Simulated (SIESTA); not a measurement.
MgTe under changes of volume

One of the cells (33.071 Å³/atom); the others are scaled copies at fixed shape and fractional positions:

```xyz
4
Lattice="4.5499 0.0000 0.0000 -2.2750 3.9404 0.0000 0.0000 0.0000 7.3785" Properties=species:S:1:pos:R:3 pbc="T T T"
Te    2.2750    1.3135    6.5300
Te    0.0000    2.6269    2.8407
Mg    2.2750    1.3135    3.6893
Mg    0.0000    2.6269    0.0000
```

- Program: SIESTA 5.4.2
- Functional: PBE
- Potentials or basis: PseudoDojo 0.4 standard (PBE files)
- Basis: DZP (energy shift 0.003 Ry; two zetas on semicore shells)
- Grid cutoff: 800 Ry
- Energy shift: 0.003 Ry
- k mesh: 7 × 7 × 4
- Occupations: fermi-dirac, width 0.05 eV
- Spin: no spin polarisation

| volume (Å³/atom) | energy over the lowest point (meV/atom) | pressure (GPa) | gap on the mesh (eV) | largest force (eV/Å) |
| --- | --- | --- | --- | --- |
| 30.477 | 74.33 | 6.1 | 2.84 | 0.309 |
| 31.126 | 51.97 | 5.0 | 2.74 | 0.296 |
| 31.774 | ? | ? | ? | ? |
| 33.071 | 10.35 | 2.0 | 2.44 | 0.263 |
| 33.720 | 3.69 | 1.3 | 2.35 | 0.253 |
| 34.368 | 0.00 | 0.6 | 2.26 | 0.246 |

Q: What does the run at 31.774 Å³/atom give?

A: Energy over the lowest point 34.10 meV/atom; pressure 3.9 GPa; gap on the mesh 2.63 eV; largest force 0.286 eV/Å.

Worked out: A Birch-Murnaghan fit of order 3 (a polynomial in V^(-2/3)) to the other rows has its minimum at 34.92 Å³/atom, just outside them, with B0 = V·E''(V) = 34 GPa and B' = 4.3 at fixed shape and positions, which overstates the stiffness. It gives 34.15 meV/atom at 31.774 Å³/atom, against the run's 34.10, and -dE/dV = 3.9 GPa, against 3.9. A straight line through the other rows of the gap, of slope -4.85 eV per unit of ln V (its deformation potential), gives 2.64 eV, against the run's 2.63.

Energies are extrapolated to zero smearing.

Caveats: spin-orbit coupling is left out, which moves the levels of the heavy elements; an odd mesh through Γ misses points on the zone boundary, where band edges often lie; the basis of atomic orbitals isn't converged, which shifts pressures, moduli and gaps.

Time and hardware: 6 timed runs behind this (PBE single point; inputs of 4 atoms) needed 41 to 48 s of wall time each (median 44 s), on one thread of Arm Neoverse V1. Launch command of the longest: `siesta < MgTe.fdf > MgTe.out 2>&1`. The hosts were shared with other jobs.
